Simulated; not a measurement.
Crystal: EuNiGe3.

```
Eu Ge Ni
1.0
    -2.16576    2.16576    4.90648
     2.16576   -2.16576    4.90648
     2.16576    2.16576   -4.90648
Eu Ge Ni
1 3 1
Direct
  0.00163 0.00163 0.00000
  0.58318 0.58318 0.00000
  0.74737 0.24737 0.50000
  0.24737 0.74737 0.50000
  0.34594 0.34594 0.00000
```

The cell is a database's computed one.

```yaml
Program: an electronic-structure code
Task: relaxation of cell and atoms
Functional: PBEsol
Potentials_or_basis: built-in PAW
Cutoff: "420 eV (not typed: the program's choice for these potentials)"
k_mesh: 9 × 9 × 9
Occupations: fermi-dirac, width 0.05 eV
Spin: collinear spin, ferromagnetic start
Starting_moments: "[7.0, 0.0, 0.0, 0.0, 1.0] μB"
```

At the start: volume 18.41 Å³/atom.

**Question.** How do energy, volume and symmetry change on relaxing?

**Answer.** It ends after 5 steps and the volume is 17.86 Å³/atom (-3.0 %); space group I4mm (No. 107, to 0.05 Å); moment 6.74 μB per cell.

Step by step:
```
step  energy change (eV)  largest force (eV/Å)  volume (Å³)
   1              0.0000                0.1712        92.06
   2             -0.0241                0.1796        89.50
   3             -0.0264                0.0299        89.28
   4             -0.0265                0.0076        89.32
   5             -0.0256                0.0076        89.32
```

Final structure:
```
Eu Ge Ni
1.0
    -2.14341    2.14341    4.86051
     2.14341   -2.14341    4.86051
     2.14341    2.14341   -4.86051
Eu Ge Ni
1 3 1
Direct
  0.00293 0.00293 0.00000
  0.58144 0.58144 0.00000
  0.74766 0.24766 0.50000
  0.24766 0.74766 0.50000
  0.34580 0.34580 0.00000
```

Caveat: the plane-wave basis is chosen anew once the cell has moved, so the energies of steps on either side of that aren't comparable; without U or exact exchange the f levels are misplaced, which can close gaps and shift moments and volumes; the PAW data sets come from PBE, with cores solved anew for the run's functional, which leaves a small shift of forces and pressure.

Cost: the PBEsol cell relaxation behind this (5 atoms in its input) took 2.4 min of wall time on 2 threads of Intel Xeon 6975P-C (Granite Rapids), with a peak memory of 0.86 GiB. Command: `dft run input.yaml --threads 2 --pin off --max-ram 5632MiB --backend cpu --events-out ev --progress --plain --runs-dir out`. The host was shared, and the program was a development build.
